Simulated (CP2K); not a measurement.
Wanted: the native input for a CP2K 2026.2 run.

```
Task                                   : band structure
Functional                             : LDA
Potentials or basis                    : GTH_POTENTIALS Ru GTH-PADE-q16, As GTH-PADE-q5; TZVP-MOLOPT-PBE-GTH basis
Density cutoff                         : 6123 eV
k mesh                                 : 5 × 5 × 9
Occupations                            : fermi-dirac, width 0.05 eV
Spin                                   : no spin polarisation
SCF solver                             : diagonalisation with k points
Quickstep method                       : GPW
EPS_DEFAULT                            : 1.0E-10
EPS_SCF                                : 1.0E-6
MAX_SCF                                : 100
SCF_GUESS                              : ATOMIC
k points reduced by the point group    : yes
Mesh centred on Gamma                  : yes
CHOLESKY                               : OFF
EPS_EIGVAL                             : 1.0E-7
MIXING METHOD                          : BROYDEN_MIXING
MIXING ALPHA                           : 0.4
NBUFFER                                : 8
NGRIDS                                 : 4
Basis sets                             : Ru TZVP-MOLOPT-PBE-GTH-q16, As TZVP-MOLOPT-PBE-GTH-q5
Potentials                             : Ru GTH-PADE-q16 of GTH_POTENTIALS, As GTH-PADE-q5 of GTH_POTENTIALS
ADDED_MOS                              : [24]
Points a segment of the path (NPOINTS) : 10
Bands added on the path                : 2
MPI ranks                              : 3
REL_CUTOFF (Ry)                        : 60 Ry
MIXING BETA (1/bohr)                   : 1.5 1/bohr
CUTOFF of the grids                    : 450 Ry
```

The system is As2Ru (Anduoite).

```xyz
6
Lattice="5.4279 0.0000 0.0000 0.0000 6.1834 0.0000 0.0000 0.0000 2.9685" Properties=species:S:1:pos:R:3 pbc="T T T"
Ru    2.7140    3.0917    1.4843
Ru    0.0000    0.0000    0.0000
As    1.7912    5.3585    1.4843
As    3.6367    0.8249    1.4843
As    4.5052    3.9166    0.0000
As    0.9227    2.2668    0.0000
```

The input as run:

as2ru_bands.inp

```
&GLOBAL
  PROJECT as2ru_bands
  RUN_TYPE ENERGY_FORCE
  PRINT_LEVEL LOW
&END GLOBAL
&FORCE_EVAL
  METHOD QS
  STRESS_TENSOR ANALYTICAL
  &DFT
    BASIS_SET_FILE_NAME BASIS_MOLOPT_UZH
    POTENTIAL_FILE_NAME GTH_POTENTIALS
    &MGRID
      CUTOFF 450
      REL_CUTOFF 60
      NGRIDS 4
    &END MGRID
    &QS
      METHOD GPW
      EPS_DEFAULT 1.0E-10
    &END QS
    &KPOINTS
      SCHEME MONKHORST-PACK 5 5 9
      GAMMA_CENTERED T
      SYMMETRY T
      SYMMETRY_BACKEND SPGLIB
    &END KPOINTS
    &SCF
      SCF_GUESS ATOMIC
      EPS_SCF 1.0E-6
      MAX_SCF 100
      ADDED_MOS 24
      CHOLESKY OFF
      EPS_EIGVAL 1.0E-7
      &DIAGONALIZATION ON
        ALGORITHM STANDARD
      &END DIAGONALIZATION
      &MIXING ON
        METHOD BROYDEN_MIXING
        ALPHA 0.4
        BETA 1.5
        NBUFFER 8
      &END MIXING
      &SMEAR ON
        METHOD FERMI_DIRAC
        ELECTRONIC_TEMPERATURE 580.23
      &END SMEAR
    &END SCF
    &XC
      &XC_FUNCTIONAL
        &LDA_X
        &END LDA_X
        &LDA_C_PW
        &END LDA_C_PW
      &END XC_FUNCTIONAL
    &END XC
    &PRINT
      &KPOINTS ON
      &END KPOINTS
      &MULLIKEN ON
      &END MULLIKEN
      &MO ON
        ENERGIES T
        OCCUPATION_NUMBERS T
        &EACH
          QS_SCF 0
        &END EACH
        ADD_LAST NUMERIC
      &END MO
      &BAND_STRUCTURE
        FILE_NAME bands.bs
        ADDED_MOS 2
        &KPOINT_SET
          UNITS B_VECTOR
          NPOINTS 10
          SPECIAL_POINT GAMMA 0.00000000 0.00000000 0.00000000
          SPECIAL_POINT X 0.00000000 0.00000000 0.50000000
          SPECIAL_POINT S 0.50000000 0.00000000 0.50000000
          SPECIAL_POINT Y 0.50000000 0.00000000 0.00000000
          SPECIAL_POINT GAMMA 0.00000000 0.00000000 0.00000000
          SPECIAL_POINT Z 0.00000000 0.50000000 0.00000000
          SPECIAL_POINT U 0.00000000 0.50000000 0.50000000
          SPECIAL_POINT R 0.50000000 0.50000000 0.50000000
          SPECIAL_POINT T 0.50000000 0.50000000 0.00000000
          SPECIAL_POINT Z 0.00000000 0.50000000 0.00000000
        &END KPOINT_SET
        &KPOINT_SET
          UNITS B_VECTOR
          NPOINTS 10
          SPECIAL_POINT Y 0.50000000 0.00000000 0.00000000
          SPECIAL_POINT T 0.50000000 0.50000000 0.00000000
        &END KPOINT_SET
        &KPOINT_SET
          UNITS B_VECTOR
          NPOINTS 10
          SPECIAL_POINT U 0.00000000 0.50000000 0.50000000
          SPECIAL_POINT X 0.00000000 0.00000000 0.50000000
        &END KPOINT_SET
        &KPOINT_SET
          UNITS B_VECTOR
          NPOINTS 10
          SPECIAL_POINT S 0.50000000 0.00000000 0.50000000
          SPECIAL_POINT R 0.50000000 0.50000000 0.50000000
        &END KPOINT_SET
      &END BAND_STRUCTURE
    &END PRINT
  &END DFT
  &SUBSYS
    &CELL
      ABC 5.4279000000 6.1834000000 2.9685000000
      ALPHA_BETA_GAMMA 90.0000000000 90.0000000000 90.0000000000
      PERIODIC XYZ
    &END CELL
    &COORD
      SCALED
      Ru  0.5000000000 0.5000000000 0.5000000000
      Ru  0.0000000000 0.0000000000 0.0000000000
      As  0.3300000000 0.8666000000 0.5000000000
      As  0.6700000000 0.1334000000 0.5000000000
      As  0.8300000000 0.6334000000 0.0000000000
      As  0.1700000000 0.3666000000 0.0000000000
    &END COORD
    &KIND Ru
      BASIS_SET TZVP-MOLOPT-PBE-GTH-q16
      POTENTIAL GTH-PADE-q16
    &END KIND
    &KIND As
      BASIS_SET TZVP-MOLOPT-PBE-GTH-q5
      POTENTIAL GTH-PADE-q5
    &END KIND
    &PRINT
      &ATOMIC_COORDINATES ON
      &END ATOMIC_COORDINATES
      &CELL ON
      &END CELL
    &END PRINT
  &END SUBSYS
  &PRINT
    &FORCES ON
    &END FORCES
    &STRESS_TENSOR ON
    &END STRESS_TENSOR
  &END PRINT
&END FORCE_EVAL
```

Potentials or basis: GTH_POTENTIALS Ru GTH-PADE-q16, As GTH-PADE-q5; TZVP-MOLOPT-PBE-GTH basis.

The run is started by

```console
$ OMP_NUM_THREADS=1 mpirun -n 3 cp2k.psmp -i as2ru_bands.inp -o as2ru_bands.out
```

Results of the run:

```yaml
Pressure: -2.7 GPa
Largest_force: 0.149 eV/Å
Band_gap_along_the_path: 0.50 eV, indirect (least direct gap 1.10 eV)
Mulliken_charges: Ru -1.07; As +0.54 e
```

Caveat: Mulliken charges move with the basis; the basis of atomic orbitals isn't converged, which shifts pressures, moduli and gaps.

It took 29 s on 3 MPI ranks on Arm Neoverse V1 (shared host).
